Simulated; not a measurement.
# YTe: strain energy, fitted

YTe, Fm-3m, a = 6.080 Å. The structure is a COD entry; whether it is the stable form wasn't checked. The program: PBEsol, PAW, 420 eV, Γ-centred 12×12×10 mesh on 4 atoms, Gaussian smearing 0.10 eV; no spin polarisation. Series: strain along c alone, the other axes held, atoms fixed by symmetry; x is the strain in per cent. The axes a, b, c are those of the computed cell (4.299, 4.299, 6.080 Å), along [1 1 0], [-1 1 0], [0 0 1] of the cell named above. y is the free energy over the unstrained cell, V0 = 28.089 Å³/atom.

```tsv
x (%)	y (meV/atom)
-4.5	?
-3.0	15.61
-1.5	3.48
0.0	0.00
1.5	3.63
3.0	13.03
4.5	27.05
```

**Question.** Fit y = c2 x² + c3 x³ to the other rows, turn c2 into a modulus, and predict the missing energy.

**Answer.** Least squares on the rows shown. y = 1.5787 x² − 0.052869 x³. In eV per unit strain² c2 is 15.79; this is C33 with relaxed ions (E = ½ C33 V0 ε²): 2 × 15.79 × 160.2 / (28.089) = 180 GPa. The unstrained cell keeps some stress along the strain, worth a slope of 0.21 meV/atom per %, which the form leaves out. At x = -4.5 the fit asked for gives 36.79 meV/atom. The run gave 38.06 meV/atom, so the fit is 1.27 meV/atom too low, 3.3 % of the span of the series, against an rms of 0.20 meV/atom on the fitted rows. The row lies outside the fitted range. With a term in x⁴ added, a fit to the same known rows predicts 35.68 meV/atom, further off still.

Time and hardware: 7 of the runs behind this (PBEsol single point; inputs of 4 atoms) took 8.5 to 13 s of wall time each (median 9.6 s), on one thread of AMD EPYC 9R45 (Zen 5). Launch command: `dft run input.yaml --threads 1 --pin off --max-ram 2560MiB --backend cpu --events-out ev --progress --plain --runs-dir out`. The hosts were shared, so the times are rough. The program was a development build.
